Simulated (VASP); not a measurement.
The system is WO3.

```xyz
8
Lattice="5.3031 0.0000 0.0000 0.0000 5.3031 0.0000 0.0000 0.0000 3.9348" Properties=species:S:1:pos:R:3 pbc="T T T"
W     0.0000    2.6515    0.2613
W     2.6515    0.0000    3.6735
O     0.0000    2.6515    1.9910
O     2.6515    0.0000    1.9438
O     1.3258    1.3258    0.0000
O     3.9773    1.3258    0.0000
O     3.9773    3.9773    0.0000
O     1.3258    3.9773    0.0000
```

Base run:

```yaml
Program: VASP 6.6.1
Functional: revPBE
Potentials_or_basis: VASP PAW PBE potentials, release 64 (W_sv, O)
Cutoff: 520 eV
k_mesh: 4 × 4 × 5
Occupations: fermi-dirac, width 0.05 eV
Spin: no spin polarisation
```

Its results: band gap on the k mesh 0.65 eV, indirect (least direct gap 0.65 eV); pressure 12.1 GPa; largest force 1.530 eV/Å.

After a change of settings the same cell gave: band gap on the k mesh 0.54 eV, indirect (least direct gap 0.55 eV); pressure 4.6 GPa; largest force 1.402 eV/Å. Which change was it?
A. functional from revPBE to RPBE
B. functional from revPBE to LDA; potentials or basis from VASP PAW PBE potentials, release 64 (W_sv, O) to VASP PAW LDA potentials, release 64 (W_sv, O)
C. functional from revPBE to PBEsol

C.

PBEsol binds more tightly than revPBE, so the same cell stands under less pressure.

Caveats: the PAW data sets were made with another functional, which shifts forces and pressure a little; spin-orbit coupling is left out, which moves the levels of the heavy elements; the cell was measured hot, at 1200 K.

Runs at the PBE level aren't shown here.

Wall-clock times with 8 atoms in the input: LDA band structure, 4.9 min; PBEsol band structure, 5.5 min; revPBE band structure, 5.8 min; RPBE band structure, 6.1 min. They ran on one MPI rank of Intel Xeon Platinum 8259CL (Skylake/Cascade Lake). Launch command: `mpirun -np 1 vasp_std > vasp.out`. Each time covers all that its run computed. The hosts were shared with other jobs.
